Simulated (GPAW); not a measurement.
Runs of GPAW 26.7.0 on GaAs. Symmetry: P6_3mc, No. 186, hexagonal system. Conventional cell: a = 3.994 Å, b = 3.994 Å, c = 6.586 Å, α = 90.00°, β = 90.00°, γ = 120.00°. As (site symmetry 3m) has 4 Ga at 2.45 to 2.46 Å as nearest neighbours. Ga (site symmetry 3m) is surrounded by 4 As at 2.45 to 2.46 Å. Measurements of this composition are mostly on another form, of space group No. 216.

```tsv
task	level	potentials or basis	spin	cell	k mesh	cutoff (eV)	eigensolver	maxiter	optimizer	fmax	max steps	mesh quality	gap on the mesh (eV)	pressure (GPa)	relaxed volume (Å³/atom)	largest force (eV/Å)
relaxation of cell and atoms	OLYP+D3(BJ)	PAW data sets generated in the run's folder for this functional, pw	off	relaxed	6 × 6 × 3	600	davidson	150	BFGS	0.01 eV/Å	100	not flagged	(a)	0.0	21.88	-
band structure	C09-vdW	GPAW PAW data sets (gpaw-data 1.2.1), pw	SOC, no magnetisation	as given	6 × 6 × 3	600	-	150	-	-	-	not flagged	0.39	-	-	0.03
relaxation of cell and atoms	revPBE+D3	the program's PAW data sets (release 1.2.1) made for this functional, pw	off	relaxed	6 × 6 × 3	600	-	150	BFGS	0.01 eV/Å	100	not flagged	(b)	0.0	23.51	-
single point	PBE0	GPAW PAW data sets (gpaw-data 1.2.1), pw	off	as given	3 × 3 × 2	500	-	60	-	-	-	coarse	2.12	-	-	0.04
relaxation of cell and atoms	TPSS+D3(BJ)	GPAW PAW data sets (gpaw-data 1.2.1), pw	off	relaxed	6 × 6 × 3	600	davidson	150	LBFGS	0.01 eV/Å	100	not flagged	0.75	0.0	22.53	-
single point	LDA	the program's PAW data sets (release 1.2.1) made for this functional, pw	non-collinear, zero start, SOC	as given	3 × 3 × 2	600	-	150	-	-	-	coarse	(c)	-	-	0.07
```

Alike in all rows: smearing fermi-dirac 0.05 eV.

**Question.** Estimate the missing entries.

**Answer.** (a) 1.08; (b) 0.36; (c) 0.17.

Caveats: some runs use coarse meshes; the real-space grid changes only in steps as the cell moves (some runs); the PAW data sets were made with another functional, which shifts forces and pressure a little (some runs); an odd mesh through Γ misses points on the zone boundary, where band edges often lie (some runs); this program's spin-orbit splittings come out too wide for heavy elements (some runs); spin-orbit coupling was added after a scalar SCF, so levels and gaps hold it while energy, forces, pressure and moments don't (some runs); exact exchange converges slowly with the k mesh, and this mesh is small (some runs).

A k mesh can miss the band edges, and rows without SOC leave out spin-orbit coupling on As, Ga.

Wall time of the runs with 4 atoms in the input: OLYP+D3(BJ) cell relaxation, 39 s on one thread; C09-vdW band structure, 41 s on one thread; revPBE+D3 cell relaxation, 43 s on one thread; LDA single point with spin-orbit coupling, 45 s on 4 MPI ranks; TPSS+D3(BJ) cell relaxation, 3.2 min on one thread; PBE0 single point, 3.5 min on 4 MPI ranks. They ran on Arm Neoverse V2 or Intel Xeon 6975P-C (Granite Rapids). This isn't a like-for-like benchmark. The hosts were shared, so the times are rough.
